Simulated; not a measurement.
BaO: equation of state with PBEsol

BaO:

```
Ba O
1.0
     3.81863    0.00000    0.00000
    -1.90932    3.30703    0.00000
     0.00000    0.00000    6.65420
Ba O
2 2
Direct
  0.66667 0.33333 0.75000
  0.33333 0.66667 0.25000
  0.00000 0.00000 0.00000
  0.00000 0.00000 0.50000
```

The cell comes from a database or a generator and needn't be the stable form of this composition.

```yaml
Program: an electronic-structure code
Task: equation of state
Functional: PBEsol
Potentials_or_basis: all-electron LAPW, scalar-relativistic
Basis_error_allowed: 0.002 eV/atom
k_mesh: 8 × 8 × 4
Occupations: fermi-dirac, width 0.05 eV
Spin: no spin polarisation
```

* Equilibrium volume: 19.88 Å³/atom
* Bulk modulus at fixed shape and positions: 77 GPa
* Pressure derivative of the bulk modulus: 4.5

Energy against volume, from the lowest point:
```csv
volume (Å³/atom),energy (meV/atom)
19.747,0.00
20.168,0.79
20.588,5.52
21.008,13.73
21.428,25.03
21.848,39.09
22.268,55.62
```

All runs of the series together: 80 s on 2 threads of Arm Neoverse V1, with other jobs on the host.

Caveat: the cell was scaled at fixed shape and fractional positions, which overstates the stiffness of a crystal with free parameters, most of all of layers and chains. Spin-orbit coupling is left out, which matters for the levels of Ba.
